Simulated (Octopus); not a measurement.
**NaBi in Octopus: convergence with grid spacing**

The system is NaBi.

```
CELL_PARAMETERS angstrom
3.40520 0.00000 0.00000
0.00000 3.40520 0.00000
0.00000 0.00000 4.86714
ATOMIC_POSITIONS crystal
Bi 0.00000 0.00000 0.00000
Na 0.50000 0.50000 0.50000
```

The cell is a database's computed one.

* Program: Octopus 16.4
* Task: convergence study
* Functional: SOGGA
* Potentials or basis: sg15 (PBE)
* k mesh: 3 × 3 × 2
* Occupations: fermi-dirac, width 0.1 eV
* Spin: collinear spin

These are the settings of the first run; the series varies grid spacing, with any setting tied to it.

Hardware: 1 thread of Arm Neoverse V2, on a shared host.

Task: The values tried are 0.24336 Å, 0.22123 Å, 0.19469 Å, 0.16783 Å, 0.14749 Å, 0.12808 Å, 0.11351 Å, 0.1014 Å, loosest first. From which on does the energy stay within 1 meV/atom of the tightest run that finished?

Result: From 0.12808 Å on.

```
grid spacing  energy less the tightest run, at zero smearing (meV/atom)  SCF cycles  CPU time (s)  peak memory (GiB)
   0.24336 Å                                                    -461.38          47            59                0.1
   0.22123 Å                                                      35.56          34            62               0.13
   0.19469 Å                                                     -27.41          35            90               0.16
   0.16783 Å                                                     -27.71          35           150               0.21
   0.14749 Å                                                      -4.50          38           220               0.28
   0.12808 Å                                                       0.46          40           320               0.37
   0.11351 Å                                                      -0.71          44           480               0.48
    0.1014 Å                                                       0.00          49           760               0.63
```

The tightest run that finished is the yardstick and may itself not be fully converged.

Caveat, for the tightest run too: the k mesh is coarse (spacing up to 0.65 Å⁻¹), so the values aren't converged; the typed starting moments are ignored, since the run starts without atomic orbitals, so the magnetic state is whatever the random start gave.
